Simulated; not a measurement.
The system is HfPd.

```xyz
2
Lattice="3.3056 0.0000 0.0000 0.0000 3.3056 0.0000 0.0000 0.0000 3.3056" Properties=species:S:1:pos:R:3 pbc="T T T"
Hf    0.0000    0.0000    0.0000
Pd    1.6528    1.6528    1.6528
```

The cell comes from a database or a generator and needn't be the stable form of this composition.

```yaml
Program: an electronic-structure code
Task: relaxation of cell and atoms
Functional: PBEsol
Dispersion: D3(BJ)
Potentials_or_basis: all-electron LAPW, scalar-relativistic
Basis_error_allowed: 0.001 eV/atom
k_mesh: 8 × 8 × 8
Occupations: fermi-dirac, width 0.05 eV
Spin: no spin polarisation
```

At the start: volume 18.06 Å³/atom.

Q: Where does the relaxation end?

A: Over 5 steps the energy falls by 21.5 meV/atom and the volume is 17.21 Å³/atom (-4.7 %); space group Pm-3m (No. 221, to 0.05 Å).

Step by step:
```tsv
step	energy change (eV)	largest force (eV/Å)	volume (Å³)
1	0.0000	0.0000	36.12
2	-0.0420	0.0000	34.67
3	-0.0429	0.0000	34.41
4	-0.0429	0.0000	34.43
5	-0.0429	0.0000	34.43
```

Final structure:
```
CELL_PARAMETERS angstrom
3.25311 0.00000 0.00000
0.00000 3.25311 0.00000
0.00000 0.00000 3.25311
ATOMIC_POSITIONS crystal
Hf 0.00000 0.00000 0.00000
Pd 0.50000 0.50000 0.50000
```

Cost: the PBEsol+D3(BJ) cell relaxation behind this (2 atoms in its input) took 70 s of wall time on one thread of Arm Neoverse V2, with a peak memory of 0.36 GiB. The command was `dft run input.yaml --threads 1 --pin off --max-ram 3072MiB --backend cpu --events-out ev --progress --plain --runs-dir out`. The host was shared with other jobs. The program was a development build.
